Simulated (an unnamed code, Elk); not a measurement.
**What spin–orbit coupling does to the bands of NbN**

```xyz
2
Lattice="0.0000 2.1945 2.1945 2.1945 0.0000 2.1945 2.1945 2.1945 0.0000" Properties=species:S:1:pos:R:3 pbc="T T T"
Nb    2.1945    2.1945    2.1945
N     0.0000    0.0000    0.0000
```

Atom numbers follow the list: Nb1, N2.

The geometry is COD entry 1538667, unchecked; take it as a test cell.

All numbers are computed: DFT, PBE, all-electron APW+lo, Dirac cores, scalar-relativistic bands (Elk 11.2.3 with local patches); DFT, PBE, all-electron APW+lo, Dirac cores, scalar-relativistic bands with second-variational spin-orbit coupling (Elk 11.2.3 with local patches).

Sampling and basis: a Γ-centred 13×13×13 k mesh, Fermi–Dirac smearing of 0.0544 eV, R·Kmax = 8 on the mean sphere radius, lmax = 10, no spin polarisation; the unnamed code's LAPW agrees with Elk's plain run of this crystal in finding no gap (where the two part, Elk's levels and gaps are left out).

Levels between -4 and 3 eV, each run counted from its own valence-band top where it has a gap, else its Fermi level. Scalar levels are listed once for both spins; with the coupling every spinor state is counted. Levels near the edges of the range can cross them.

**Question.** At Γ (0.000, 0.000, 0.000) the scalar-relativistic levels are -3.36 (×3), -2.05 (×3), -0.16 (×2). What are they with spin–orbit coupling?

**Answer.** -3.41 (×2), -3.34 (×4), -2.08 (×4), -1.98 (×2), -0.15 (×4).

**Question.** At W (0.500, 0.250, 0.750) the scalar-relativistic levels are -0.12 (×2), 2.79. What are they with spin–orbit coupling?

**Answer.** -0.14 (×2), -0.10 (×2), 2.78 (×2).

Wall times with 2 atoms in the input: unnamed code, 34 s, on one thread of Arm Neoverse N1 or Arm Neoverse V1 (where recorded). Each time covers all that its run computed. Some hosts were shared, so the times are rough. The unnamed code was a development build.
